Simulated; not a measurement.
# CrN (Fm-3m): one cell, many starting occupations, part 4 of 4

Aim: start the open shells of CrN (Fm-3m) from different occupation matrices at one fixed cell, and see in which states the SCF ends. Cell and atoms stay fixed.

DFT LDA+U (U_eff = 5 eV on Cr d, around-mean-field double counting), plane waves, PAW.

## 5. Random orbitals: fully mixed, first filling

The input, input.yaml:

```yaml
crystal:
  lattice:
    - [0.0, 2.07200177, 2.07200177]
    - [2.07200177, 0.0, 2.07200177]
    - [2.07200177, 2.07200177, 0.0]
  atoms:
    - { symbol: Cr, position: [0.0, 0.0, 0.0], spin: 3.0 }
    - { symbol: "N", position: [0.5, 0.5, 0.5] }
basis:
  ecutwfc: 420
  ecutrho_ratio: 4
kpoints:
  mp_grid: { grid: [8, 8, 8] }
hamiltonian:
  xc: lda
  hubbard:
    sites:
      - { site: 0, l: d, u_eff: 5.0, starting_ns: [{ spin: up, occupation_matrix: s0up }, { spin: down, occupation_matrix: s0down }] }
    double_counting: amf
    occupation_matrices:
      s0up:
        matrix:
          - [0.04636, 0.13284, -0.06751, 0.01841, -0.04249]
          - [0.13284, 0.94479, -0.02939, -0.06583, 0.02176]
          - [-0.06751, -0.02939, 0.71481, -0.40308, 0.09704]
          - [0.01841, -0.06583, -0.40308, 0.31607, 0.16268]
          - [-0.04249, 0.02176, 0.09704, 0.16268, 0.92797]
      s0down:
        matrix:
          - [0.02, 0.0, 0.0, 0.0, 0.0]
          - [0.0, 0.02, 0.0, 0.0, 0.0]
          - [0.0, 0.0, 0.02, 0.0, 0.0]
          - [0.0, 0.0, 0.0, 0.02, 0.0]
          - [0.0, 0.0, 0.0, 0.0, 0.02]
    ns_hold: { iters: 12 }
scf:
  occupations: { method: gaussian, width: 0.05 }
  lower_state_search: "off"
  max_iter: 150
output:
  forces: true
  stress: true
  eigenvalues: true
  populations: true
  hubbard: { sites: [{ site: 0, l: d }] }
  write_density: true
  write_potential: true
  elf: true
  volumetric_format: npy
magnetization:
  spin_polarized: true
```

The typed matrices are held for 12 cycles.

On the command line:

```console
$ dft run input.yaml --threads 2 --pin off --max-ram 3072MiB --backend cpu --events-out ev --progress --plain --runs-dir out
```

What it wrote:

```text
Warning: crystal.symmetry: narrowed to the stabiliser of the occupation matrices — unitary ops 48 → 2; lowered by the specified shell (site 0, l: d); largest admitted image defect 4.4e-16, smallest excluded 2.8e-1 — at a splitting's scale: the group the occupation matrices' own texture admits
Warning: RAYON_NUM_THREADS=2 ignored (pool sized by the plan → 2); use --threads N
Cr: projections on atomic orbitals take those of the free atom [Ne] 3s2 3p6 3d5 4s1, of charge +0.00 (hamiltonian.pseudopotentials.projection_atoms); the dataset's partial waves leave at most 7.0e-7 of an orbital's norm unspanned inside its sphere
N: projections on atomic orbitals take those of the free atom [He] 2s2 2p3, of charge +0.00 (hamiltonian.pseudopotentials.projection_atoms); the dataset's partial waves leave at most 9.3e-9 of an orbital's norm unspanned inside its sphere
Engine: dft, aarch64-unknown-linux-gnu
Pseudopotentials: kind: paw
Pseudopotential: Cr, paw, valence charge 14, recommended cutoff 420 eV (normal), Cr.paw
Pseudopotential: N, paw, valence charge 5, recommended cutoff 420 eV (normal), N.paw
Functional definition: SPW92
  exchange = slater_x
  correlation = pw_c
Crystal: 2 atoms, lattice volume = 17.791 Å³
Basis set: ecut = 420 eV, 331 PW (Γ)
Bands: 15, of which v1, the nominal top of the filled ones, is band 10 counted from 1 (9 counted from 0)
Symmetry: 2 space group operations
k-points: 260 of 512
Non-local potential: Cr, projectors of the file, l = 0: 3, l = 1: 2, l = 2: 3, l = 3: 1
Non-local potential: N, projectors of the file, l = 0: 2, l = 1: 2, l = 2: 1
PAW form: soft (Blöchl's): semilocal exchange-correlation on the pseudo side does not see the compensation charge
PAW frozen core: Cr, regenerated for the run's functional, and the local potential with it (the file was generated under x = pbe(κ = 0.804, μ = 0.2195149727645171), c = pbe(β = 0.06672455060314922))
PAW frozen core: N, regenerated for the run's functional, and the local potential with it (the file was generated under x = pbe(κ = 0.804, μ = 0.2195149727645171), c = pbe(β = 0.06672455060314922))
PAW one-centre angular grid: Cr, 590 points (default); XC on 64 Gauss nodes
PAW one-centre angular grid: N, 110 points (default); XC on 64 Gauss nodes
Initial density: superposition of atomic densities (chi_scale 0.1, normalization cell, long waves kept (reshape's long-wave potential 0.00 eV rms))
Starting moments: Σ|m| = 3 μB on 1 of 2 sites
Initial wavefunctions: pseudopotential atomic-orbital guess
Functional: x = slater, c = lda
SCF iter   1: F=—  HF=-3699.303514 eV  |F-HF|=—  |Δ(HF+E_count)|=         —  Δρ=1.64e-1 (↑1.64e-1 ↓5.68e-2)  dr2=6.98e0  dr2_m=9.02e-1  M=2.613 μB ∫|m|=2.617 μB  β_m=0.30  ethr=3.10e-3  ⟨swp⟩=3.5  Hψ=33037  notcnv=0
preconditioner: auto → none  [metal: Δε(μ)=0.013 eV  Ē_g=12.742 eV  σ=0.050 eV  W_gap=0.14  n_scr=8 (ndim 8)  ℏωp=29.2 eV  f_vac=0.000  D(μ)=0.73/eV (n_scr^D=8)  sad-step TF]
SCF iter   2: F=—  HF=-3698.241048 eV  |F-HF|=—  |Δ(HF+E_count)|=    1.06e0  Δρ=8.62e-2 (↑8.62e-2 ↓3.21e-2)  dr2=1.22e0  dr2_m=3.93e-1  M=2.641 μB ∫|m|=2.645 μB  β_m=0.30  ethr=3.10e-3  ⟨swp⟩=3.0  Hψ=18589  notcnv=0  defer=449
SCF iter   3: F=—  HF=-3698.078678 eV  |F-HF|=—  |Δ(HF+E_count)|=   1.62e-1  Δρ=4.21e-2 (↑3.73e-2 ↓4.21e-2)  dr2=7.42e-2  dr2_m=2.02e-1  M=2.631 μB ∫|m|=2.635 μB  β_m=0.30  ethr=3.10e-3  ⟨swp⟩=2.4  Hψ=13318  notcnv=0  defer=450
SCF iter   4: F=—  HF=-3698.101492 eV  |F-HF|=—  |Δ(HF+E_count)|=   2.28e-2  Δρ=3.71e-2 (↑3.71e-2 ↓1.87e-2)  dr2=8.43e-2  dr2_m=1.22e-1  M=2.632 μB ∫|m|=2.638 μB  β_m=0.30  ethr=3.90e-4  ⟨swp⟩=2.7  Hψ=15557  notcnv=0  defer=450
SCF iter   5: F=—  HF=-3698.116444 eV  |F-HF|=—  |Δ(HF+E_count)|=   1.50e-2  Δρ=2.26e-2 (↑1.85e-2 ↓2.26e-2)  dr2=4.14e-3  dr2_m=6.86e-2  M=2.628 μB ∫|m|=2.635 μB  β_m=0.30  ethr=3.90e-4  ⟨swp⟩=2.4  Hψ=12498  notcnv=0  defer=450
SCF iter   6: F=—  HF=-3698.134300 eV  |F-HF|=—  |Δ(HF+E_count)|=   1.79e-2  Δρ=1.63e-2 (↑1.63e-2 ↓1.50e-2)  dr2=3.83e-4  dr2_m=3.97e-2  M=2.632 μB ∫|m|=2.639 μB  β_m=0.30  ethr=2.18e-5  ⟨swp⟩=2.3  Hψ=12919  notcnv=0  defer=450
SCF iter   7: F=—  HF=-3698.144043 eV  |F-HF|=—  |Δ(HF+E_count)|=   9.74e-3  Δρ=1.28e-2 (↑1.12e-2 ↓1.28e-2)  dr2=5.67e-4  dr2_m=2.34e-2  M=2.632 μB ∫|m|=2.640 μB  β_m=0.30  ethr=2.02e-6  ⟨swp⟩=2.3  Hψ=13571  notcnv=0  defer=450
Mixer restart at iter 7: flushing history
spin-set hold released at iteration 7 (site moments contracting): the magnetisation degrees of freedom join the quasi-Newton model from the next iteration; the mixer history was flushed
SCF iter   8: F=—  HF=-3698.149432 eV  |F-HF|=—  |Δ(HF+E_count)|=   5.39e-3  Δρ=9.47e-3 (↑9.47e-3 ↓8.88e-3)  dr2=8.30e-5  dr2_m=1.37e-2  M=2.634 μB ∫|m|=2.642 μB  β_m=0.65  ethr=2.02e-6  ⟨swp⟩=2.1  Hψ=11814  notcnv=0  defer=450
SCF iter   9: F=—  HF=-3698.164768 eV  |F-HF|=—  |Δ(HF+E_count)|=   1.53e-2  Δρ=1.02e-2 (↑5.81e-3 ↓1.02e-2)  dr2=4.63e-2  dr2_m=8.30e-4  M=2.625 μB ∫|m|=2.636 μB  β_m=0.38  ethr=4.37e-7  ⟨swp⟩=3.0  Hψ=17107  notcnv=0  defer=450  recentre
[... 10 lines left out ...]
SCF iter  19: F=—  HF=-3698.729641 eV  |F-HF|=—  |Δ(HF+E_count)|=   8.48e-2  Δρ=4.94e-3 (↑4.94e-3 ↓2.05e-3)  dr2=2.54e-3  dr2_m=1.12e-3  M=2.846 μB ∫|m|=2.857 μB  β_m=0.56  ethr=3.21e-11  ⟨swp⟩=4.9  Hψ=28128  notcnv=0  defer=296
SCF iter  20: F=—  HF=-3698.736206 eV  |F-HF|=—  |Δ(HF+E_count)|=   6.57e-3  Δρ=7.59e-3 (↑7.59e-3 ↓3.57e-3)  dr2=2.11e-3  dr2_m=4.81e-3  M=2.859 μB ∫|m|=2.872 μB  β_m=0.78  ethr=3.21e-11  ⟨swp⟩=4.8  Hψ=27740  notcnv=0  defer=349
SCF iter  21: F=—  HF=-3698.744967 eV  |F-HF|=—  |Δ(HF+E_count)|=   8.76e-3  Δρ=2.19e-3 (↑2.19e-3 ↓1.12e-3)  dr2=2.69e-4  dr2_m=3.86e-4  M=2.848 μB ∫|m|=2.860 μB  β_m=0.89  ethr=3.21e-11  ⟨swp⟩=4.5  Hψ=23810  notcnv=0  defer=375
SCF iter  22: F=—  HF=-3698.747303 eV  |F-HF|=—  |Δ(HF+E_count)|=   2.34e-3  Δρ=7.78e-4 (↑7.78e-4 ↓7.68e-4)  dr2=1.36e-4  dr2_m=6.26e-5  M=2.848 μB ∫|m|=2.860 μB  β_m=0.94  ethr=3.21e-11  ⟨swp⟩=4.1  Hψ=20286  notcnv=0  defer=387
SCF iter  23: F=—  HF=-3698.747344 eV  |F-HF|=—  |Δ(HF+E_count)|=   4.06e-5  Δρ=1.08e-3 (↑1.08e-3 ↓6.84e-4)  dr2=3.18e-5  dr2_m=1.19e-4  M=2.848 μB ∫|m|=2.859 μB  β_m=0.97  ethr=3.21e-11  ⟨swp⟩=4.0  Hψ=19618  notcnv=0  defer=395
SCF iter  24: F=—  HF=-3698.747566 eV  |F-HF|=—  |Δ(HF+E_count)|=   2.23e-4  Δρ=4.48e-4 (↑4.48e-4 ↓1.31e-4)  dr2=2.38e-5  dr2_m=8.98e-6  M=2.848 μB ∫|m|=2.859 μB  β_m=0.85  ethr=3.21e-11  ⟨swp⟩=3.9  Hψ=18600  notcnv=0  defer=398
SCF iter  25: F=—  HF=-3698.747578 eV  |F-HF|=—  |Δ(HF+E_count)|=   1.17e-5  Δρ=2.92e-4 (↑2.92e-4 ↓1.71e-4)  dr2=2.21e-6  dr2_m=8.49e-6  M=2.848 μB ∫|m|=2.860 μB  β_m=0.93  ethr=3.21e-11  ⟨swp⟩=3.9  Hψ=18335  notcnv=0  defer=401
SCF iter  26: F=—  HF=-3698.747587 eV  |F-HF|=—  |Δ(HF+E_count)|=   9.04e-6  Δρ=9.39e-5 (↑9.14e-5 ↓9.39e-5)  dr2=7.14e-7  dr2_m=1.19e-6  M=2.848 μB ∫|m|=2.860 μB  β_m=0.96  ethr=3.21e-11  ⟨swp⟩=3.5  Hψ=15935  notcnv=0  defer=402
SCF iter  27: F=—  HF=-3698.747589 eV  |F-HF|=—  |Δ(HF+E_count)|=   1.82e-6  Δρ=2.02e-5 (↑2.02e-5 ↓1.13e-5)  dr2=1.22e-7  dr2_m=1.23e-8  M=2.848 μB ∫|m|=2.860 μB  β_m=0.94  ethr=3.21e-11  ⟨swp⟩=3.0  Hψ=14646  notcnv=0  defer=402
SCF iter  28: F=-3698.747589 eV  HF=-3698.747589 eV  |F-HF|=6.31e-9  |Δ(HF+E_count)|=   6.88e-8  Δρ=5.04e-6 (↑4.75e-6 ↓5.04e-6)  dr2=2.67e-9  dr2_m=2.60e-9  M=2.848 μB ∫|m|=2.860 μB  ethr=3.21e-11  ⟨swp⟩=8.1  Hψ=36631  notcnv=0
SCF 1 converged in 28 iterations: F = -3698.747589 eV  dr2 = 2.67e-9
SCF converged after 28 iterations
Magnetization: 2.8476 μB (10.9238 up, 8.0762 down)
Absolute magnetization: 2.8554 μB (∫|ρ↑−ρ↓|, with the PAW one-centre terms)
Spin contamination: 0.0260 ħ² per cell (⟨S²⟩ above its minimum at these occupations)
Per-site moments (μB) at R_I (Å): [(2.0948244549982946, 0.854700730125), (0.3220319018863143, 0.854700730125)]
Free energy (F): -3698.747589 eV
Harris-Foulkes:  -3698.747589 eV  (|F-HF|=6.31e-9)
Internal energy: -3698.747220 eV  (E = F + TS)
E sigma→0 (E₀):  -3698.747404 eV
Entropy (-TS):   -0.000369 eV (-0.185 meV/atom)
Fermi energy:    16.156627 eV
--- Per-component energies (eV) ---
  E_band       = -148.483471
  E_kinetic    = 472.899757
  E_local      = -1402.896681  (includes V_loc(G=0)·N_el)
  E_nonlocal   = 132.341906
  E_hartree    = 582.768764
  E_xc         = -197.546591
  E_vxc        = -253.140612  (∫ρ·V_xc dr)
  E_hubbard    = -1.589461  (on-site DFT+U / exact-exchange correction)
  E_vhub       = -3.178902  (the Hubbard potential's part of the band-sum identity)
  E_paw        = -1259.671066  (= ΣΔE_a)
  E_vpaw       = -260.046623  (= ΣTr[D̂ρ^β])
  E_aug_tail   = 0.000370  (compensation charges beyond the density's cutoff)
  E_ewald      = -2025.499386
  E_core_change = 0.445169  (= ΣΔE_core)
  E_smearing   = -0.000369  (= −TS)
  E_closure    = 0.000000  (closes the sum)
  Σ components = -3698.747589   (vs F -3698.747589, Δ=0.00e0)
DFT+U double counting: amf (around mean field; hamiltonian.hubbard.double_counting)
--- Specified on-site occupations, and those of the state reported ---
  electrons in the specified blocks: 3.0500 specified, 4.6662 found
  site 0 (l=d) ↑: largest change of an orbital's occupation 0.6117; electrons 2.9500 specified, 3.5174 found; spectral distance 0.3711
  site 0 (l=d) ↓: largest change of an orbital's occupation 0.3235; electrons 0.1000 specified, 1.1488 found; spectral distance 0.5129
--- Forces (eV/Å), atoms counted from 1 ---
  atom   1  Cr     0.00000000     0.00000000     0.00000000
  atom   2  N      0.00000000     0.00000000     0.00000000
  max |Σ_I F_I| component: 0.00e0 eV/Å
--- Stress (GPa, compression-positive) ---
       -4.981787       0.000142      -0.000072
        0.000150      -4.981254      -0.000384
        0.000280      -0.000329      -4.981120
  P = ⅓ Tr σ = -4.9814 GPa (-49.814 kbar)
--- Band table (eV; the first three rows and the last of 520) ---
  k-point 0 ↑: bands = ["-55.7924", "-27.3551", "-27.3550", "-27.3550", "-0.5269", "12.9802", "12.9802", "12.9803", "15.2135", "15.2135", "15.2135", "17.6299", "17.6300", "22.6415", "31.5626"]
  k-point 1 ↑: bands = ["-55.7875", "-27.3952", "-27.3594", "-27.3593", "-0.2272", "12.2035", "12.9225", "12.9226", "14.6846", "14.6847", "15.1345", "18.5882", "18.5882", "23.4046", "30.8076"]
  k-point 2 ↑: bands = ["-55.7793", "-27.4908", "-27.3697", "-27.3696", "0.5829", "10.3638", "12.4357", "12.4358", "14.5482", "14.5484", "15.3401", "20.1661", "20.1661", "24.4282", "29.5288"]
  k-point 259 ↓: bands = ["-53.3197", "-25.2880", "-25.0177", "-25.0176", "2.8340", "9.1530", "11.7910", "11.7911", "18.8366", "18.8367", "19.6080", "21.9511", "21.9512", "23.8829", "31.4314"]
Occupation matrices written to <dir>
--- Löwdin populations: 2 sites ---
  site symbol       q [e]    m [muB]
     0     Cr     13.0722     2.4043
     1      N      5.8501     0.4298
  spilling = 0.004092 (of n_electrons = 19.000000)
--- Occupation matrices: 1 shell (run DFT+U table (all-electron-ortho-atomic); ε = 7.48e-3) ---
  Cr0 d_3D: site group Oh (m-3m)
  Cr0 d_3D up     Tr n = 3.5174  λ = 0.282 0.282 0.985 0.985 0.985  [2× z2 0.50 (Eg 1.00) Eg(1.00) | 3× xz 0.33 (T2g 1.00) T2g(1.00)]
  Cr0 d_3D dn     Tr n = 1.1488  λ = 0.154 0.154 0.154 0.343 0.343  [3× xz 0.33 (T2g 1.00) T2g(1.00) | 2× z2 0.50 (Eg 1.00) Eg(1.00)]
  specified occupation → Cr0 d_3D up: matrix, ‖Δ‖_F = 0.7687, Tr Δ = -0.5674, displaced = 0.6623, d_λ = 0.3711; orbital distance = 0.8239
  specified occupation → Cr0 d_3D dn: matrix, ‖Δ‖_F = 0.5129, Tr Δ = -1.0488, displaced = 0.5244, d_λ = 0.5129; orbital distance = 0.0000
  Tr n, λ and their labels are of the run-group-symmetrised matrices; stabiliser: 48 of 96 elements of G0×{1,Θ} (closed), max defect 1.4e-4 at τ = 1.6e-3
```

Wall time 14 s (2 threads of Arm Neoverse V2, shared host); peak memory 0.42 GiB.

End state: no gap, pressure -5.0 GPa, moments in spheres Cr 2.09; N 0.32 μB, largest force component 0.00 eV/Å, 2 symmetry operations imposed.

The shells' filling, with natural orbitals sorted by occupation:

```tsv
shell	channel	electrons	over 0.8	0.2 to 0.8	under 0.2
Cr 3d (atom 1)	up	3.52	3	2	0
Cr 3d (atom 1)	down	1.15	0	2	3
```

The maps below are laid out on this run's own conventional cell (a, b, c = 4.144, 4.144, 4.144 Å).

Density in a lattice plane of the grid's cell (edges 4.14 and 4.14 Å, at 0.000 of the third edge), which holds Cr and N.

Values in e/Å³, 12 rows by 12 columns:
```
12.18  6.84  1.40  0.47  0.94  2.29  3.17  2.29  0.94  0.47  1.40  6.86
 2.21  1.40  0.47  0.29  0.48  0.94  1.30  0.94  0.48  0.29  0.47  1.40
 0.58  0.47  0.29  0.22  0.29  0.47  0.58  0.47  0.29  0.22  0.29  0.47
 1.30  0.94  0.48  0.29  0.47  1.40  2.21  1.40  0.47  0.29  0.48  0.94
 3.17  2.29  0.94  0.47  1.40  6.84 12.18  6.86  1.40  0.47  0.94  2.29
 3.61  3.17  1.30  0.58  2.21 12.18 22.73 12.18  2.21  0.58  1.30  3.17
 3.17  2.29  0.94  0.47  1.40  6.86 12.18  6.84  1.40  0.47  0.94  2.29
 1.30  0.94  0.48  0.29  0.47  1.40  2.21  1.40  0.47  0.29  0.48  0.94
 0.58  0.47  0.29  0.22  0.29  0.47  0.58  0.47  0.29  0.22  0.29  0.47
 2.21  1.40  0.47  0.29  0.48  0.94  1.30  0.94  0.48  0.29  0.47  1.40
12.18  6.86  1.40  0.47  0.94  2.29  3.17  2.29  0.94  0.47  1.40  6.84
22.73 12.18  2.21  0.58  1.30  3.17  3.61  3.17  1.30  0.58  2.21 12.18
```
Columns run along the first of these edges and rows up along the second, over one cell in 12 and 12 even steps from the bottom left corner. Atoms in the plane (fractional): Cr at (0.00, 0.00), Cr at (0.50, 0.50), N at (0.00, 0.50), N at (0.50, 0.00).

ELF in the same plane.

Values, 12 rows by 12 columns:
```
0.86 0.77 0.30 0.26 0.76 0.73 0.52 0.73 0.76 0.26 0.30 0.77
0.32 0.30 0.15 0.19 0.55 0.76 0.80 0.76 0.55 0.19 0.15 0.30
0.28 0.26 0.19 0.14 0.19 0.26 0.28 0.26 0.19 0.14 0.19 0.26
0.80 0.76 0.55 0.19 0.15 0.30 0.32 0.30 0.15 0.19 0.55 0.76
0.52 0.73 0.76 0.26 0.30 0.77 0.86 0.77 0.30 0.26 0.76 0.73
0.08 0.52 0.80 0.28 0.32 0.86 0.94 0.86 0.32 0.28 0.80 0.52
0.52 0.73 0.76 0.26 0.30 0.77 0.86 0.77 0.30 0.26 0.76 0.73
0.80 0.76 0.55 0.19 0.15 0.30 0.32 0.30 0.15 0.19 0.55 0.76
0.28 0.26 0.19 0.14 0.19 0.26 0.28 0.26 0.19 0.14 0.19 0.26
0.32 0.30 0.15 0.19 0.55 0.76 0.80 0.76 0.55 0.19 0.15 0.30
0.86 0.77 0.30 0.26 0.76 0.73 0.52 0.73 0.76 0.26 0.30 0.77
0.94 0.86 0.32 0.28 0.80 0.52 0.08 0.52 0.80 0.28 0.32 0.86
```
Columns run along the first of these edges and rows up along the second, over one cell in 12 and 12 even steps from the bottom left corner. Atoms in the plane (fractional): Cr at (0.00, 0.00), Cr at (0.50, 0.50), N at (0.00, 0.50), N at (0.50, 0.00).

Both are smooth fields of the valence electrons: close to the nuclei they are not physical.

Spin density (up less down) in a lattice plane of the grid's cell (edges 4.14 and 4.14 Å, at 0.000 of the third edge), which holds Cr and N.

Ten even steps from ' ' (-0.05 e/Å³) to '@' (4.02 e/Å³):
```
##**==..                                  ..==**
----::..                                  ..::--
    ..                                      ..  
                                                
                                                
                                                
                    ..      ..                  
                  ..::------::..                
                  ..==**##**==..                
                  ..==%%@@%%==..                
                  ..==**##**==..                
                  ..::------::..                
                    ..      ..                  
                                                
                                                
                                                
    ..                                      ..  
----::..                                  ..::--
##**==..                                  ..==**
@@%%==..                                  ..==%%
```
Columns run along the first of these edges and rows up along the second, over one cell in 24 and 20 even steps from the bottom left corner. Atoms in the plane (fractional): Cr at (0.00, 0.00), Cr at (0.50, 0.50), N at (0.00, 0.50), N at (0.50, 0.00).

The highest ELF values outside the cores: 0.82 in the shell around N, 0.6 Å from N.

## 6. Random orbitals: drawn by pairs, first filling

Edit input.yaml of step 5 so:

```diff
@@ -22,7 +22,7 @@
         matrix:
-          - [0.04636, 0.13284, -0.06751, 0.01841, -0.04249]
-          - [0.13284, 0.94479, -0.02939, -0.06583, 0.02176]
-          - [-0.06751, -0.02939, 0.71481, -0.40308, 0.09704]
-          - [0.01841, -0.06583, -0.40308, 0.31607, 0.16268]
-          - [-0.04249, 0.02176, 0.09704, 0.16268, 0.92797]
+          - [0.25587, 0.0, -0.41042, 0.0, 0.0]
+          - [0.0, 0.97, 0.0, 0.0, 0.0]
+          - [-0.41042, 0.0, 0.73413, 0.0, 0.0]
+          - [0.0, 0.0, 0.0, 0.97, 0.0]
+          - [0.0, 0.0, 0.0, 0.0, 0.02]
       s0down:
@@ -45,6 +45,2 @@
   hubbard: { sites: [{ site: 0, l: d }] }
-  write_density: true
-  write_potential: true
-  elf: true
-  volumetric_format: npy
 magnetization:
```

The typed matrices put 0.97 on the chosen orbitals and 0.02 on the others, and are held for 12 cycles.

On the command line:

```console
$ dft run input.yaml --threads 2 --pin off --max-ram 3072MiB --backend cpu --events-out ev --progress --plain --runs-dir out
```

What it wrote, cut to the lines that bear on the results:

```text
Warning: crystal.symmetry: narrowed to the stabiliser of the occupation matrices — unitary ops 48 → 4; lowered by the specified shell (site 0, l: d); largest admitted image defect 4.4e-16, smallest excluded 4.1e-1 — at a splitting's scale: the group the occupation matrices' own texture admits
Warning: RAYON_NUM_THREADS=2 ignored (pool sized by the plan → 2); use --threads N
Cr: projections on atomic orbitals take those of the free atom [Ne] 3s2 3p6 3d5 4s1, of charge +0.00 (hamiltonian.pseudopotentials.projection_atoms); the dataset's partial waves leave at most 7.0e-7 of an orbital's norm unspanned inside its sphere
[...]
WARN: hamiltonian.hubbard: on 2 of 2 specified blocks the occupation matrix of this SCF's result fails the test of the specified filling. At site 0 ↑ (sites count from 0 in the list of atoms of the cell that this SCF solves) the least filled combination of the orbitals specified full has [...]
--- Occupation matrices: 1 shell (run DFT+U table (all-electron-ortho-atomic); ε = 2.00e-2, under-converged) ---
  Cr0 d_3D: site group Oh (m-3m)
  Cr0 d_3D up     Tr n = 2.7234  λ = 0.115 0.311 0.325 0.978 0.994  [xy 0.50 (T2g 1.00) T2g(1.00) | 2× z2 0.50 (Eg 1.00) Eg(1.00) | 2× yz 0.50 (T2g 1.00) T2g(1.00)]
  Cr0 d_3D dn     Tr n = 1.9284  λ = 0.126 0.142 0.337 0.349 0.974  [2× yz 0.50 (T2g 1.00) T2g(1.00) | 2× z2 0.50 (Eg 1.00) Eg(1.00) | xy 0.50 (T2g 1.00) T2g(1.00)]
  specified occupation → Cr0 d_3D up: matrix, ‖Δ‖_F = 1.2873, Tr Δ = +0.2266, displaced = 1.3883, d_λ = 0.7147; orbital distance = 1.3220
  specified occupation → Cr0 d_3D dn: matrix, ‖Δ‖_F = 1.0702, Tr Δ = -1.8284, displaced = 0.9142, d_λ = 1.0702; orbital distance = 0.0000
  Tr n, λ and their labels are of the run-group-symmetrised matrices; stabiliser: 8 of 96 elements of G0×{1,Θ} (closed), max defect 6.7e-4 at τ = 5.3e-3
```

Wall time 19 s (2 threads of Arm Neoverse V2, shared host); peak memory 0.48 GiB.

It ends with no gap, pressure -6.5 GPa, moments in spheres Cr 0.71; N 0.13 μB, largest force component 0.00 eV/Å, 4 symmetry operations imposed. The program reports that the typed filling wasn't kept.

The shells' filling, with natural orbitals sorted by occupation:

```tsv
shell	channel	electrons	over 0.8	0.2 to 0.8	under 0.2
Cr 3d (atom 1)	up	2.72	2	2	1
Cr 3d (atom 1)	down	1.93	1	2	2
```

## 7. All runs side by side

What follows sums up all 4 parts.

Energies count from the lowest free state and have the smearing extrapolated to zero.

| start | energy (meV/atom) | gap (eV) | pressure (GPa) | largest moment (μB) | SCF cycles | time |
| --- | --- | --- | --- | --- | --- | --- |
| random orbitals: drawn by pairs, first filling | 0.0 | metal | -6.5 | 0.71 | 51 | 19 s |
| random orbitals: single harmonics, first filling | 64.3 | metal | -2.8 | 0.71 | 32 | 5.8 s |
| from atoms, symmetry kept, no search | 329.5 | metal | -5.0 | 2.09 | 12 | 1.7 s |
| natural orbitals of the symmetric run, filled by rank | 329.5 | metal | -5.0 | 2.09 | 20 | 1.6 s |
| random orbitals: fully mixed, first filling | 329.5 | metal | -5.0 | 2.09 | 28 | 14 s |

The 5 free runs end at 3 energies more than 1 meV/atom apart (states closer than that can still differ), spread over 330 meV/atom; the lowest came from «random orbitals: drawn by pairs, first filling». The plain start from atoms with symmetry kept ends 330 meV/atom above the lowest. Around-mean-field double counting penalises high spin, so low-spin or metallic winners can come from that choice. The lowest state found need not be the ground state, and the geometry wasn't relaxed for any of them.
